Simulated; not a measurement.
**Zn2SeS (P-4m2), a vibration from a frozen displacement**

Level of theory: DFT PBEsol, scalar-relativistic, plane waves, PAW. The runs took a 420 eV cutoff, a Γ-centred 8×8×6 mesh and Gaussian smearing (0.05 eV). No spin polarisation. Energies are free energies at this smearing, counted from the undisturbed cell; pressure is positive in compression.

The starting cell (as given, not relaxed at this level; it stands at -1.2 GPa, and it needn't be the usual structure):

```yaml
crystal:
  lattice:
    - [3.90929, 0.00000, 0.00000]
    - [0.00000, 3.90929, 0.00000]
    - [0.00000, 0.00000, 5.52212]
  atoms:
    - { symbol: Zn, position: [0.50000, 0.00000, 0.76306] }
    - { symbol: Zn, position: [0.00000, 0.50000, 0.23694] }
    - { symbol: Se, position: [0.00000, 0.00000, 0.50000] }
    - { symbol: S, position: [0.50000, 0.50000, 0.00000] }
```

Every Se atom is moved by x along the Cartesian unit vector (-0.803, 0.000, 0.596); the cell and all other atoms stay fixed. The cell's volume is 84.39 Å³; the moved atoms weigh 78.971 u together and the others 162.820 u.

```csv
x (Å),ΔE (meV/cell),total force on the moved atoms along the move (eV/Å),pressure (GPa)
-0.2000,124.87,1.1154,-0.6624
-0.1000,34.74,0.6576,-1.0472
0.0000,0.00,0.0000,-1.1986
0.0500,10.23,-0.4206,-1.1533
0.1500,103.18,-1.4958,-0.7377
```

**Question.** What frequency belongs to this motion?

**Answer.** The force constant is k = −dF/dx = 7.800 eV/Å², from the parabola through x = -0.1000, 0 and 0.0500. In every cell the moved atoms swing against the rest, so the mass is μ = m₁m₂/(m₁ + m₂) = 53.178 u, and ν̃ = 521.5 cm⁻¹ × √(|k|/μ) = 200 cm⁻¹, at this cell's pressure of -1.2 GPa. Steps this long are already anharmonic: the energies of the same points give k = 7.361 eV/Å², so the harmonic k is uncertain by that gap or more. The pattern needn't be a normal mode: ν̃² is then a weighted mean of the squared nonzero frequencies at the zone centre of this cell, taken without macroscopic field, so it lies between the lowest and the highest of them.

**Question.** How far does the harmonic law reach?

**Answer.** At x = -0.200 Å, kx²/2 = 156.01 meV against the computed 124.87 meV (-20.0 %): the well softens in this direction at large amplitude.

Cost: 5 of the runs behind this (PBEsol single point; inputs of 4 atoms) took 17 to 39 s of wall time each (median 38 s), on one thread (processor not recorded). Launch command: `dft run input.yaml --threads 1 --pin off --max-ram 1228MiB --backend cpu --events-out ev --progress --plain --runs-dir out`. The program was a development build.
